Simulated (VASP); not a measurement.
Write the native input for VASP 6.6.1 that does the following.

* Task: single point
* Functional: LDA
* Potentials or basis: VASP PAW LDA potentials, release 64 (Ga_d, As)
* Cutoff: 520 eV
* k mesh: 6 × 6 × 4
* Occupations: gaussian, width 0.1 eV
* Spin: no spin polarisation
* Dipole correction: no
* Further INCAR settings: ALGO = Fast; EDIFF = 1e-06; NBANDS = 26

The structure of GaAs lies in POSCAR:

```
GaAs
1.0
    3.9935904432      0.0000000000      0.0000000000
   -1.9967952216      3.4585507761      0.0000000000
    0.0000000000      0.0000000000      6.5861091900
Ga As
2 2
Direct
    0.3333333300      0.6666666700      0.9999841000
    0.6666666700      0.3333333300      0.4999841000
    0.3333333300      0.6666666700      0.3740159000
    0.6666666700      0.3333333300      0.8740159000
```

Measurements of this composition are mostly on another form, of space group No. 216.

The input as run:

INCAR

```
SYSTEM = GaAs
  ALGO = Fast
  EDIFF = 1E-6
  ENCUT = 520
  GGA = CA
  ISIF = 2
  ISMEAR = 0
  LASPH = .TRUE.
  LCHARG = .FALSE.
  LREAL = .FALSE.
  LWAVE = .FALSE.
  NBANDS = 26
  NELM = 80
  PREC = Accurate
  SIGMA = 0.1
```

KPOINTS

```
k-points
0
G
  6 6 4
  0 0 0
```

Potentials or basis: VASP PAW LDA potentials, release 64 (Ga_d, As).

Command:

```bash
$ cat potpaw_LDA.64/Ga_d/POTCAR potpaw_LDA.64/As/POTCAR > POTCAR
$ mpirun -np 1 vasp_std > vasp.out
```

Results of the run:

```yaml
Pressure: -2.1 GPa
Band_gap_on_the_k_mesh: 0.29 eV, direct
```

Wall time 66 s on 1 thread of Intel(R) Xeon(R) Platinum 8488C (Sapphire Rapids) (shared host), peak memory 0.18 GiB.
